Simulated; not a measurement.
## CuCl2: the effect of functional

CuCl2:

```
Cu Cl
1.0
     4.49031    0.00000    0.00000
     0.00000    4.49031    0.00000
     0.00000    0.00000    4.28873
Cu Cl
1 2
Direct
  0.00000 0.00000 0.00000
  0.00000 0.50000 0.00000
  0.50000 0.00000 0.00000
```

Measurements of this composition are mostly on another form, of space group No. 12.

The cell isn't the ideal one: volume scaled by 0.98.

Alike in all runs:

```yaml
Program: an electronic-structure code
Task: single point
Potentials_or_basis: all-electron LAPW, scalar-relativistic
Basis_error_allowed: 0.002 eV/atom
k_mesh: 6 × 6 × 6
Occupations: fermi-dirac, width 0.05 eV
Spin: no spin polarisation
```

Q: One run gave: pressure -0.1 GPa. Which functional did it use?
A. LDA
B. r2SCAN
C. PBEsol

A: B.

| functional | cutoff | pressure (GPa) |
| --- | --- | --- |
| LDA | 289 eV (chosen from the basis error) | -2.7 |
| PBEsol | 288 eV (chosen from the basis error) | -1.0 |
| r2SCAN | 288 eV (chosen from the basis error) | -0.1 |

Caveats: an odd number of electrons without spin polarisation forces a metal; a magnetic or distorted state may lie lower; the run has no spin polarisation; this functional lacks dispersion, which binds the layers, so the pressure and a relaxed spacing across them are unreliable (some runs).

Wall times with 3 atoms in the input: PBEsol single point, 25 s; LDA single point, 30 s; r2SCAN single point, 30 s. They ran on 2 threads of Intel Xeon at 2.5 GHz (Skylake/Cascade Lake). This isn't a like-for-like benchmark. The hosts were shared with other jobs. The program was a development build.
